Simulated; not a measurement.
A (012) slab of LiNbO3 (R-3 (No. 148)), 9 planes, outer planes LiNbO2 (top) and LiNbO2 (bottom), with 30 atoms (Li6Nb6O18) in a surface cell of A = 29.086 Å², as cut from the bulk:

```xyz
30
Lattice="5.1952 0.0000 0.0000 0.0000 5.5987 0.0000 0.0000 0.0000 25.0859" Properties=species:S:1:pos:R:3 pbc="T T T"
O     3.2699    1.2811    7.5000
O     4.2980    4.1416    7.6926
Li    0.0000    2.1046    7.9330
Nb    2.5976    4.9185    7.9422
O     1.5694    3.5177    8.6758
O     1.0282    0.4486    8.8121
Nb    0.0000    4.6465    9.5457
Li    2.5976    1.8617    9.5549
O     3.4948    5.4235    9.7953
O     4.5229    2.6853    9.9879
O     0.6723    4.4694   11.2990
O     1.7004    1.7312   11.4916
Li    2.5976    5.2930   11.7320
Nb    0.0000    2.5081   11.7412
O     4.1670    1.1074   12.4748
O     3.6258    3.6369   12.6111
Nb    2.5976    2.2361   13.3447
Li    0.0000    5.0500   13.3539
O     0.8972    3.0131   13.5943
O     1.9253    0.2749   13.7869
O     3.2699    2.0590   15.0981
O     4.2980    4.9195   15.2906
Li    0.0000    2.8826   15.5310
Nb    2.5976    0.0977   15.5402
O     1.5694    4.2957   16.2738
O     1.0282    1.2265   16.4102
Nb    0.0000    5.4245   17.1438
Li    2.5976    2.6396   17.1530
O     3.4948    0.6027   17.3934
O     4.5229    3.4632   17.5859
```

Computed with DFT PBEsol, scalar-relativistic, plane waves, PAW. Settings: cutoff 420 eV, Γ-centred mesh 5×5×1 on the computed 30-atom cell, Gaussian smearing of 0.05 eV; no spin polarisation.

Against the same 30 atoms in the bulk, the slab as cut lies 7.485 eV higher and the relaxed slab 3.709 eV higher.

Question: Work out the surface energy before and after relaxation.

Answer: The slab has two faces, so γ = (E_slab − N·E_bulk)/(2A), the mean of both. As cut: 7.485/(2 × 29.086) = 0.1287 eV/Å², and 1 eV/Å² = 16.02 J/m², so γ = 2.06 J/m². Relaxed: 3.709/(2 × 29.086) = 0.0638 eV/Å² = 1.02 J/m². Relaxation recovers 50 % of the cost of cutting.

Question: What is the ideal work of this cut, per area?

Answer: Griffith's ideal work is 2γ: 4.12 J/m² if the new faces stay rigid, 2.04 J/m² if they relax. Other cuts parallel to this plane can cost less. One thickness was run, 9 planes, so γ can still shift with it.

The reference crystal is a form of LiNbO3, which isn't its usual structure.

Wall time of the runs, where recorded: PBEsol cell relaxation (10 atoms), 17 s; PBEsol single point (2 runs, 10 to 30 atoms), 15 to 28 s each; PBEsol relaxation (30 atoms), 4.4 min. They ran on 4 threads of Intel Xeon 6975P-C (Granite Rapids) or Intel Xeon Platinum 8375C (Ice Lake). Launch command: `dft run input.yaml --threads 4 --pin off --max-ram 10240MiB --backend cpu --events-out ev --progress --plain --runs-dir out`. The times give a sense of scale, and aren't a controlled comparison. The hosts were shared, and the program was a development build.
